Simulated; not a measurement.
## Stress against strain in NaCl

```yaml
crystal:
  lattice:
    - [2.86000, 0.00000, 0.00000]
    - [0.00000, 2.86000, 0.00000]
    - [0.00000, 0.00000, 2.86000]
  atoms:
    - { symbol: Na, position: [0.00000, 0.00000, 0.00000] }
    - { symbol: Cl, position: [0.50000, 0.50000, 0.50000] }
```

Atoms are numbered in the order listed.

The cell comes from COD entry 2104025, which wasn't checked; take it as a given geometry.

The calculation used DFT, PBEsol, all-electron LAPW, scalar-relativistic.

Numerical set-up: a Γ-centred 9×9×9 k mesh, Fermi–Dirac smearing of 0.03 eV, basis error target 0.5 meV/atom, no spin polarisation.

The strain is applied along the Cartesian axes of the cell as listed (γ is the engineering shear, twice εxy = εyz = εzx). Fractional coordinates are held (clamped ions).

σ is the change of stress from the unstrained cell, whose pressure is 59.4 GPa (positive in compression); in σ tension is positive, so slopes are stress–strain coefficients at that pressure.

Only quantities that a quadratic follows smoothly over the whole series are listed; rougher ones are left out.

```tsv
γ	σxy (GPa)
-0.0200	-1.61
-0.0100	-0.75
0.0000	0.00
0.0200	1.23
```

Task: Fit the series and read off the stiffness at zero strain.

Result: Least-squares fits y = p0 + p1 x + p2 x² to the rows give σxy (GPa): p1 = 70.9, p2 = -480. So C44 (clamped ions) = 71 GPa.

Task: One run, at γ = 0.0100, is withheld. Predict its row.

Result: The fits give 0.66; the run gave 0.66.

Timing: 5 timed runs behind this (inputs of 2 atoms) needed 6.7 to 9.2 s of wall time each (median 8.6 s), on one thread of Arm Neoverse V2 or Intel Xeon Platinum 8488C (Sapphire Rapids). Launch command: `dft run input.yaml --threads 1 --pin off --max-ram 3072MiB --backend cpu --events-out ev --progress --plain --runs-dir out`. The hosts were shared, and the program was a development build.
